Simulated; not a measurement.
# A series in volume per atom on HgPt

Periodic Kohn-Sham DFT of a crystal at fixed atoms; pressure and stress are positive in compression; the energy is the free energy less that of spherical unpolarised free atoms; site moments are those in the method's own spheres, positive along +z. The results are calculated, by an electronic-structure code.

Cell of the first row (space group P4/mmm, No. 123):
```
CELL_PARAMETERS angstrom
2.97240 0.00000 0.00000
0.00000 2.97240 0.00000
0.00000 0.00000 3.92010
ATOMIC_POSITIONS crystal
Hg 0.00000 0.00000 0.00000
Pt 0.50000 0.50000 0.50000
```

Settings of every row: method all-electron LAPW; functional PBE; relativity scalar; k mesh 12x12x9; filling fermi-dirac; smearing width 0.05 eV; basis error target 1 meV/atom; nucleus gaussian.

Atom start moment: 0 on all atoms.

Limits: no spin-orbit coupling on heavy atoms; the cell comes from a prototype or a list of computed structures and needn't be the stable phase.

```csv
row,volume per atom (Å³),energy less free atoms (eV/atom),pressure (GPa)
1,17.317,-3.0885,6.867
2,17.773,-3.1016,2.412
3,18.229,?,?
4,18.684,-3.0945,-4.501
5,19.14,-3.0778,-7.139
```

Question: what energy less free atoms and pressure should row 3 give?

Worked fit of energy less free atoms. Take u = (V_r/V)^(2/3) − 1 with V_r = 18.229 Å³ an atom, which is twice the finite (Eulerian) strain; such expansions in the strain, on which the Birch-Murnaghan equation of state is built, carry the rest volume and the bulk modulus. The shown rows have u = 0.03481, 0.01703, -0.0163, -0.03199. Least squares give energy less free atoms = −3.10299 − 0.2141 × u + 18.031 × u² eV/atom; a straight line predicts inner rows, each left out in turn, worse (root mean square 0.012 against 0.00051 eV/atom). The rows lie off it by 0.0001, -0.0002, 0.0002, -0.0001. The withheld row has u = 0, so the fit gives −3.10299 − 0.2141 × (0) + 18.031 × (0)² = -3.1030 eV/atom.

The calculation gave -3.1029 eV/atom. The fit lies 0.0001 eV/atom (0.4 % of the column's range) below it, one unit of the last digit.

Worked fit of pressure. Take u = (V_r/V)^(2/3) − 1 with V_r = 18.229 Å³ an atom, which is twice the finite (Eulerian) strain; such expansions in the strain, on which the Birch-Murnaghan equation of state is built, carry the rest volume and the bulk modulus. The shown rows have u = 0.03481, 0.01703, -0.0163, -0.03199. Least squares give pressure = −1.3496 + 207.238 × u + 824.74 × u² GPa; a straight line predicts inner rows, each left out in turn, worse (root mean square 0.53 against 0.018 GPa). The rows lie off it by 0.003, -0.007, 0.007, -0.004 (root mean square 0.0055 GPa). The pressure vanishes at u = 0.0064, or V = 18.06 Å³ an atom, and there the bulk modulus at fixed shape and fractions is B = −V dP/dV = (2/3)(1 + u) dP/du = 146 GPa. Letting shape and atoms relax would as a rule lower it, by much in layered, chain or molecular crystals. The withheld row has u = 0, so the fit gives −1.3496 + 207.238 × (0) + 824.74 × (0)² = -1.350 GPa.

The calculation gave -1.346 GPa. The fit lies 0.004 GPa (0.029 % of the column's range) below it; its largest miss of a shown row is 0.007 GPa.

Cost: 5 timed runs behind this (inputs of 2 atoms) took 30 to 43 s of wall time each (median 31 s), on one thread of Intel Xeon 6975P-C (Granite Rapids). Launch command: `dft run input.yaml --threads 1 --pin off --max-ram 2048MiB --backend cpu --events-out ev --progress --plain --runs-dir out`. The hosts were shared, so the times are rough. The program was a development build.
